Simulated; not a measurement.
The guess for ZrH was made by a generator: species swapped into a database cell of WN (Fm-3m, No. 225), with H on the W sites and Zr on the N sites. Lengths were set from tabulated atomic sizes, so they are only a guess.

```
CELL_PARAMETERS angstrom
0.00000 2.15327 2.15327
2.15327 0.00000 2.15327
2.15327 2.15327 0.00000
ATOMIC_POSITIONS crystal
Zr 0.50000 0.50000 0.50000
H 0.00000 0.00000 0.00000
```

The calculation used an electronic-structure code, DFT PBE, scalar-relativistic, plane waves, PAW. Cutoff 420 eV, Gaussian smearing, Γ-centred meshes. Cell and atoms relax first on a coarse mesh and then on a finer one. In between, the cell is made exact in the group found at 0.06 Å. In metals the finer mesh still leaves noise of several meV/atom or more. The steps can't lower the symmetry of their start. No spin polarisation in the relaxation; trial moments died out in a coarse test.

A guess keeps its type if space group and coordination stay and the shape of the cell changes little (axis ratios within about 15 %, angles within 6°); the volume may change.

Question: Will the relaxed cell still be of the starting type?

Answer: It keeps its type: symmetry leaves only the cell edge free. The symmetry stays Fm-3m (No. 225). The end has the rock salt type. The volume per atom grows by 21.5 %, from 10.0 to 12.1 Å³. The shortest distance goes from 2.15 Å (Zr–H) to 2.30 Å (Zr–H). Counting neighbours within 15 % of an atom's shortest distance, the start has H 6, Zr 6 and the end H 6, Zr 6.

The last run used a 20×20×20 mesh for its 2-atom cell and Gaussian smearing of 0.10 eV. Symmetry constrained the relaxation, so the result can be a saddle point. Another cell of ZrH relaxed alike, in P4_2/mmc (a cell as deposited in COD), lies 112 meV/atom lower, so this cell isn't the stable form at this level.

Wall time of the runs, where recorded: PBE single point (2 runs, 2 atoms), 0.73 to 2.1 s each; PBE cell relaxation (3 runs, 2 to 4 atoms), 3.8 to 49 s each. They ran on one thread of Arm Neoverse V1. Launch command: `dft run input.yaml --threads 1 --pin off --max-ram 2560MiB --backend cpu --events-out ev --progress --plain --runs-dir out`. This isn't a like-for-like benchmark. The hosts were shared, and the program was a development build.
